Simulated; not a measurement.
Crystal: Al2O3.

```
CELL_PARAMETERS angstrom
2.39880 1.38495 4.46271
-2.39880 1.38495 4.46271
0.00000 -2.76990 4.46271
ATOMIC_POSITIONS crystal
Al 0.69320 0.69320 0.69320
Al 0.30680 0.30680 0.30680
Al 0.50000 0.50000 0.50000
Al 0.00000 0.00000 0.00000
O 0.10797 0.39604 0.72036
O 0.27964 0.89203 0.60396
O 0.60396 0.27964 0.89203
O 0.39604 0.72036 0.10797
O 0.72036 0.10797 0.39604
O 0.89203 0.60396 0.27964
```

Measurements of this composition are mostly on another form, of space group No. 167.

Base run:

* Program: an electronic-structure code
* Functional: PBE
* Potentials or basis: built-in PAW
* Cutoff: 420 eV (not typed: the program's choice for these potentials)
* k mesh: 7 × 7 × 7
* Occupations: fermi-dirac, width 0.05 eV
* Spin: no spin polarisation

Its results: band gap on the k mesh 6.07 eV, indirect (least direct gap 6.09 eV); pressure 8.0 GPa; largest force 0.249 eV/Å.

Problem. The run is repeated on the same cell with these changes: functional from PBE to LDA. What comes out?

Solution. Band gap on the k mesh 5.98 eV, indirect (least direct gap 6.00 eV); pressure -3.9 GPa; largest force 0.070 eV/Å.

LDA binds more tightly than PBE, so the same cell stands under less pressure.

Caveats: the PAW data sets come from PBE, with cores solved anew for the run's functional, which leaves a small shift of forces and pressure (some runs).

Wall-clock times with 10 atoms in the input: PBE band structure, 12 s; LDA band structure, 16 s. They ran on 4 threads of Intel Xeon at 2.5 GHz (Skylake/Cascade Lake). Launch command: `dft run input.yaml --threads 4 --pin off --max-ram 11264MiB --backend cpu --events-out ev --progress --plain --runs-dir out`. The times give a sense of scale, and aren't a controlled comparison. The hosts were shared, and the program was a development build.
